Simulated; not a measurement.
**HfS: an elastic run with collinear spin, 1 μB on the first atom, small smearing if insulating**

All numbers below come from DFT LDA, scalar-relativistic, plane waves, PAW.

Launched with:
```bash
dft run input.yaml --threads 1 --pin off --max-ram 3072MiB --backend cpu --events-out ev --progress --plain --runs-dir out
```

Input (bare energies are in eV):
```yaml
crystal:
  lattice:
    - [3.3357621559, 0.0, 0.0]
    - [-1.6678810779, 2.888854768, 0.0]
    - [0.0, 0.0, 3.3772987972]
  atoms:
    - { symbol: Hf, position: [0.0, 0.0, 0.0], spin: 1.0 }
    - { symbol: S, position: [0.6666666667, 0.3333333333, 0.5] }
basis:
  ecutwfc: 420
kpoints:
  mp_grid: { grid: [12, 12, 12] }
hamiltonian:
  xc: lda
scf:
  occupations: { method: fermi_dirac, width: 0.15 }
output:
  forces: true
  stress: true
  eigenvalues: true
  populations: true
magnetization:
  spin_polarized: true
elastic:
  mode: relaxed_ion
  stencil: two_point
```

From the output:
```
--- Elastic constants: 3 strain directions × 2 members + reference (group order 12) ---
  dense FFT box of the reference and of every strained cell: 24×24×24
  strains applied: 11, 33, 23; error gains: componentwise 1.00 (the most a stress slope's error grows in a printed constant), spectral 1.41 (1 for all six strains in a standard setting)
  C = ∂σ_k/∂η_j (tension-positive GPa; Voigt order 11 22 33 23 13 12):
       265.208    104.833    128.181      0.000      0.000     -0.000
       104.833    265.208    128.181      0.000      0.000     -0.000
       128.185    128.185    322.635      0.000      0.000      0.000
         0.000      0.000      0.000    164.344      0.000      0.000
         0.000      0.000      0.000      0.000    164.344      0.000
         0.000     -0.000     -0.000      0.000      0.000     80.188
  reference stress σ⁰ (GPa):     -0.003     -0.003     -0.003     -0.000     -0.000      0.000
  C* (energy form; C + prestress term) asymmetry max|C*_kj − C*_jk| = 4.765e-3 GPa — a small one proves nothing (zero by symmetry where the batch's group is 432, −43m or m−3m); a large one is finite-difference/SCF noise where every solve ...
  moduli (Voigt/Reuss/Hill, GPa): K = 175.05/172.16/173.61   G = 114.57/101.52/108.04   E = 268.44   ν = 0.242
  mechanically stable: yes (min eigenvalue of sym C = 80.19 GPa)
  the stresses are not corrected for the forces that the relaxations left standing (`elastic.f_tol`)
  strain η (Voigt 11):  stress-route row diagonal C_11 = 265.21 GPa, energy-path curvature d²(F+E_count+ΔE)/dδ²/Ω₀ = 265.22 GPa
         δ    σ_11 (GPa) F (eV) n_scf n_hpsi n_pw
    -2.000e-3      -0.5371      -16349.8185618       2   55558    659   relax 3 steps, max|allowed force component| 1.42e-6 eV/Å
     2.000e-3       0.5237      -16349.8185649       2   54182    660   relax 3 steps, max|allowed force component| 3.32e-8 eV/Å
  strain η (Voigt 33):  stress-route row diagonal C_33 = 322.64 GPa, energy-path curvature d²(F+E_count+ΔE)/dδ²/Ω₀ = 322.60 GPa
         δ    σ_33 (GPa) F (eV) n_scf n_hpsi n_pw
    -2.000e-3      -0.6519      -16349.8185388       8   53303    659   relax 0 steps, max|allowed force component| 7.63e-17 eV/Å
     2.000e-3       0.6386      -16349.8185426       6   41967    660   relax 0 steps, max|allowed force component| 4.63e-17 eV/Å
  strain η (Voigt 23):  stress-route row diagonal C_44 = 164.34 GPa, energy-path curvature d²(F+E_count+ΔE)/dδ²/Ω₀ = 164.34 GPa
         δ    σ_23 (GPa) F (eV) n_scf n_hpsi n_pw
    -2.000e-3      -0.3287      -16349.8186046       2   86594    659   relax 2 steps, max|allowed force component| 1.72e-5 eV/Å
     2.000e-3       0.3287      -16349.8186046       2   86686    659   relax 2 steps, max|allowed force component| 1.72e-5 eV/Å
--- Löwdin populations: 2 sites ---
  site symbol q [e]    m [muB]
     0     Hf     25.8969     0.0000
     1      S      5.9542     0.0000
  spilling = 0.004653 (of n_electrons = 32.000000)
```

It took 82 s on 1 thread of AMD EPYC 9R45 96-Core Processor (Zen 5), with other jobs on the host, peak memory 0.85 GiB.

Beside the reference run (Plane waves to 420 eV; Γ-centred k mesh 12×12×12; Fermi-Dirac smearing of 0.15 eV. No spin polarisation.), the elastic coefficients (GPa; two-point stencil, strain 0.002 and ions relaxed unless stated):
```
                                                             setting C11    C12    C44    C33    C13   C66
                                                       reference run  265.2  104.8  164.3  322.6  128.2  80.2
collinear spin, 1 μB on the first atom, small smearing if insulating  265.2  104.8  164.3  322.6  128.2  80.2
```

In a metal, frequencies and elastic constants depend on the k mesh and the smearing, soft modes and shear constants most. Spin–orbit coupling is left out, which matters for heavy elements. A semilocal functional can close a gap that the real compound has.